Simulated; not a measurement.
# Field gradients of KBH4 from run to run

Cell of run 1: a computed structure from the Materials Project (it need not be an observed phase), atoms as given.

```
K B H
1.0
     4.66337    0.00000    0.00000
     0.00000    4.67774    0.00000
    -0.00767    0.00000    6.54861
K B H
2 2 8
Cartesian
  3.4927 3.5083 4.9122
  1.1630 1.1694 1.6364
  1.1624 1.1694 4.9112
  3.4933 3.5083 1.6374
  2.4930 3.5083 0.9307
  3.4927 4.5074 2.3450
  4.4943 3.5083 0.9314
  0.1614 1.1694 5.6172
  1.1630 0.1703 4.2037
  1.1630 2.1686 4.2037
  2.1627 1.1694 5.6179
  3.4927 2.5092 2.3450
```

Sites (sets of like atoms) are named by element and the number of their first atom in this list.

All runs are DFT with the program (plane waves and PAW, scalar-relativistic unless spin–orbit coupling is named, Γ-centred meshes, Fermi–Dirac smearing where given) in this cell.

Run 1: PBE, atoms as given; 420 eV, 6×6×4 k-points, smearing 0.02 eV.
Run 2: r2SCAN, atoms as given; 500 eV, 6×6×4 k-points, smearing 0.02 eV.
Run 3: LDA, atoms as given; 420 eV, 6×6×4 k-points, smearing 0.02 eV.

```tsv
run	K V_zz (η)	H5 V_zz (η)	H6 V_zz (η)
1	-0.17 (0.15)	1.78 (0.00)	1.79 (0.00)
2	?	?	?
3	-0.16 (0.14)	1.79 (0.00)	1.79 (0.00)
```

V_zz in 10²¹ V/m²; 3 of the 4 sets of like atoms are followed.

(1) Estimate the row of run 2.

## Answers

(1) K: -0.19 (0.13); H5: 1.78 (0.00); H6: 1.79 (0.00). It lies nearest to run 1, from whose tensors on these sites it differs by 0.02 at most (largest principal value of the difference, on K).

The lattice is static: at room temperature BH₄ may turn and average the couplings of its hydrogen.

Timing: 3 timed runs behind this (inputs of 12 atoms) needed 17 to 42 s of wall time each, on one thread of Arm Neoverse V1. Launch command: `dft run input.yaml --threads 1 --pin off --max-ram 2560MiB --backend cpu --events-out ev --progress --plain --runs-dir out`. The hosts were shared, and the program was a development build.
